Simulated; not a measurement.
**Bands of SnPt**

```
CELL_PARAMETERS angstrom
4.10140 0.00000 0.00000
-2.05070 3.55192 0.00000
0.00000 0.00000 5.44050
ATOMIC_POSITIONS crystal
Sn 0.33333 0.66667 0.25000
Sn 0.66667 0.33333 0.75000
Pt 0.00000 0.00000 0.00000
Pt 0.00000 0.00000 0.50000
```

Atom numbers follow the list: Sn1, Sn2, Pt3, Pt4.

The cell is COD entry 1537667, as deposited and not checked against the literature; nothing was relaxed.

Spin–orbit coupling is left out, though it moves levels of the heavy atoms by tenths of an eV or more.

Theory: DFT, PBEsol, all-electron LAPW, scalar-relativistic.

Numerical set-up: a Γ-centred 9×9×6 k mesh, Fermi–Dirac smearing of 0.08 eV, basis error target 0.5 meV/atom, no spin polarisation.

Points in fractions of the reciprocal vectors of this cell: Γ (0, 0, 0), M (0.5, 0, 0), K (0.333, 0.333, 0), A (0, 0, 0.5), L (0.5, 0, 0.5), H (0.333, 0.333, 0.5). The path runs Γ–M–K–Γ–A–L–H–A–L. Energies are in eV from the Fermi level; (×n) counts levels within 4 meV of each other, which need not be degenerate by symmetry.

Task: Is there a gap?

Result: none: bands cross the Fermi level, a metal.

Task: List the levels between -20 and 7 eV at the symmetry points.

Result: 
Γ: -11.44, -6.44, -6.21, -5.72, -5.38 (×2), -4.17 (×2), -3.23 (×2), -1.92 (×2), 1.28, 1.81 (×2), 3.81, 4.85, 5.38 (×2), 5.94, 6.72 (×2)
M: -8.97, -8.20, -6.95, -5.38, -5.27, -4.53, -3.31, -3.29, -2.82, -2.34, -2.07, -1.99, -1.89, -1.82, -1.46, 1.12, 2.71, 5.22, 5.78, 6.24, 6.61
K: -8.18 (×2), -7.29, -5.48 (×2), -4.34, -3.87 (×2), -2.77 (×2), -2.36, -1.99 (×2), -0.95, 0.61 (×2), 2.46 (×2), 3.48
A: -10.02 (×2), -4.39 (×4), -4.24 (×2), -3.38 (×4), 1.05 (×2), 4.14 (×4), 6.27 (×2)
L: -8.30 (×2), -5.95 (×2), -4.36 (×2), -4.12 (×2), -3.00 (×2), -2.96 (×2), -2.58 (×2), 1.69 (×2), 3.50 (×2), 5.76 (×2)
H: -8.09 (×2), -5.26 (×2), -5.06 (×2), -4.06 (×2), -3.38 (×2), -3.25 (×2), -1.41 (×2), -1.05 (×2), 6.39 (×2)

Time and hardware: the run behind this (4 atoms in its input) took 91 s on one thread of Intel Xeon 6975P-C (Granite Rapids), with a peak memory of 0.92 GiB. Command: `dft run input.yaml --threads 1 --pin off --max-ram 4096MiB --backend cpu --events-out ev --progress --plain --runs-dir out`. The host was shared, so the time is rough. The program was a development build.
